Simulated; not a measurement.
Method: DFT PBE, scalar-relativistic, plane waves, PAW. Cutoff 420 eV, Γ-centred meshes of about 0.25 Å⁻¹ or finer for metals and 0.3 Å⁻¹ for insulators (2π included), Gaussian smearing. Collinear spin where magnetic atoms keep a moment.

All energies are static (0 K, no zero-point motion).

Two relaxed structures of Ag₂O:

A. (no moments)

```
CELL_PARAMETERS angstrom
3.18781 0.00000 0.00000
-1.59390 2.76072 0.00000
0.00000 0.00000 5.00100
ATOMIC_POSITIONS crystal
Ag 0.33333 0.66667 0.78877
Ag 0.66667 0.33333 0.21123
O 0.00000 0.00000 0.50000
```

B. (ferromagnetic moments up to 0.2 μB)

```
CELL_PARAMETERS angstrom
3.15364 0.00000 0.00000
-1.57682 2.73113 0.00000
0.00000 0.00000 10.25882
ATOMIC_POSITIONS crystal
Ag 0.66667 0.33333 0.76753
Ag 0.33333 0.66667 0.26753
Ag 0.00000 0.00000 0.97967
Ag 0.00000 0.00000 0.47967
O 0.33333 0.66667 0.62780
O 0.66667 0.33333 0.12780
```

Problem. Which would you expect to be lower, and how large is the difference?

Solution. A is lower, by 22 meV/atom. A has the anti-cadmium iodide type, space group P-3m1 (No. 164), 14.7 Å³/atom and no gap on its mesh; B has space group P6_3mc (No. 186), 14.7 Å³/atom and no gap. Their magnetic states differ too. In A, Ag is surrounded by 3 O at 2.34 Å, 3 Ag at 2.80 Å and 6 Ag at 3.19 Å; around O lie 6 Ag at 2.34 Å. In B, Ag on its first site has 3 O at 2.32 Å, 3 Ag at 2.84 Å and 6 Ag at 3.15 Å; around Ag on its second site lie 3 O at 2.37 Å, 3 Ag at 2.84 Å and 6 Ag at 3.15 Å; O has 6 Ag at 2.32–2.37 Å. Both come from trial cells of a structure search, whose lowest cell (cuprite type, Pn-3m, 18.6 Å³/atom) lies 127 meV/atom below the lower of the two. A has the structure into which a cell as deposited in COD relaxes.

For metals, differences of a few meV/atom aren't resolved. Another magnetic order may lie lower. Trial moments fell under 0.15 μB along the way in P-3m1; another start might hold them. Cells relaxed within their symmetry can be saddle points. Some structure types and database cells were kept out of the candidates from the start, so a known form may be missing.

Wall times, where recorded: PBE single point (2 runs, 3 atoms), 2.9 to 3.2 s each; PBE cell relaxation (5 runs, 3 to 6 atoms), 12 s to 2.2 min each. They ran on one thread of Intel Xeon 6975P-C (Granite Rapids). Launch command: `dft run input.yaml --threads 1 --pin off --max-ram 2560MiB --backend cpu --events-out ev --progress --plain --runs-dir out`. The times give a sense of scale, and aren't a controlled comparison. The hosts were shared with other jobs. The program was a development build.
